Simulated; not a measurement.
**Time and memory for YVO4**

```yaml
crystal:
  lattice:
    - [-3.55915, 3.55915, 3.14465]
    - [3.55915, -3.55915, 3.14465]
    - [3.55915, 3.55915, -3.14465]
  atoms:
    - { symbol: "Y", position: [0.75, 0.25, 0.5] }
    - { symbol: "Y", position: [0.0, 0.0, 0.0] }
    - { symbol: V, position: [0.5, 0.5, 0.0] }
    - { symbol: V, position: [0.25, 0.75, 0.5] }
    - { symbol: O, position: [0.51, 0.3258, 0.1842] }
    - { symbol: O, position: [0.0758, 0.3916, 0.3158] }
    - { symbol: O, position: [0.1416, 0.3258, 0.8158] }
    - { symbol: O, position: [0.0758, 0.76, 0.6842] }
    - { symbol: O, position: [0.24, 0.9242, 0.3158] }
    - { symbol: O, position: [0.6742, 0.49, 0.8158] }
    - { symbol: O, position: [0.6084, 0.9242, 0.6842] }
    - { symbol: O, position: [0.6742, 0.8584, 0.1842] }
kpoints:
  mp_grid: { grid: [5, 5, 5] }
scf:
  occupations: { method: fermi_dirac, width: 0.02 }
hamiltonian:
  xc: pbe
  pseudopotentials: { kind: paw, frozen_core: stored }
output:
  forces: true
  stress: true
  populations: true
  efg: { quadrupole_moments_barn: { V: -0.052, O: -0.02558 } }
```

```sh
dft run input.yaml --threads 1 --pin off --max-ram 3072MiB --backend cpu --events-out ev --progress --plain --runs-dir out
```

It runs on 1 thread of AMD EPYC 9R45 96-Core Processor (Zen 5) (x86_64; 16 cores open to the job, memory cap 3.0 GiB, no GPU), a shared host with a load of 0.5 a core.

(1) Estimate the wall time and the peak memory.

Results:

(1) About 4.2 s of wall time (4.2 s of CPU time) and 0.54 GiB. The run holds 96 valence electrons in 60 bands, about 3111 plane waves a k-point and 18 irreducible k-points, and took 7 SCF iterations. Times on a shared host vary by tens of per cent.
